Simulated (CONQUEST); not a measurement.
The system is MoP.

```
CELL_PARAMETERS angstrom
3.19100 0.00000 0.00000
0.00000 3.22300 0.00000
0.00000 0.00000 5.58240
ATOMIC_POSITIONS crystal
Mo 0.00000 0.00000 0.00000
Mo 0.00000 0.50000 0.50000
P 0.50000 0.00000 0.33333
P 0.50000 0.50000 0.83333
```

Base run:

| Item | Value |
| --- | --- |
| Program | CONQUEST 1.3 |
| Functional | PBE |
| Potentials or basis | PseudoDojo NC PBE, DZ, grid cutoff 120 Ha |
| k mesh | 8 × 8 × 5 |
| Occupations | fermi-dirac, width 0.05 eV |
| Spin | no spin polarisation |

Its results: band gap on the k mesh none (metal or under the smearing width); pressure 16.3 GPa; largest force 0.016 eV/Å.

Question: The run is repeated on the same cell with these changes: potentials or basis from PseudoDojo NC PBE, DZ, grid cutoff 120 Ha to PseudoDojo NC PBE, SZP, grid cutoff 120 Ha. What comes out?

Answer: Band gap on the k mesh none (metal or under the smearing width); pressure 8.7 GPa; largest force 0.017 eV/Å.

Caveats: the atomic basis is small; the basis of atomic orbitals isn't converged, which shifts pressures, moduli and gaps; the box holds several primitive cells, so bands are folded and the points are those of the box's own zone (some runs); so large a pressure means that the cell lies far from this level's equilibrium, or that cutoff or potentials fall short (some runs).

Of two timed runs behind this (PBE single point), the shorter took 50 s of wall time and the longer 60 s, on one thread of Intel Xeon Platinum 8488C (Sapphire Rapids). Launch command: `OMP_NUM_THREADS=1 Conquest`. The hosts were shared with other jobs.
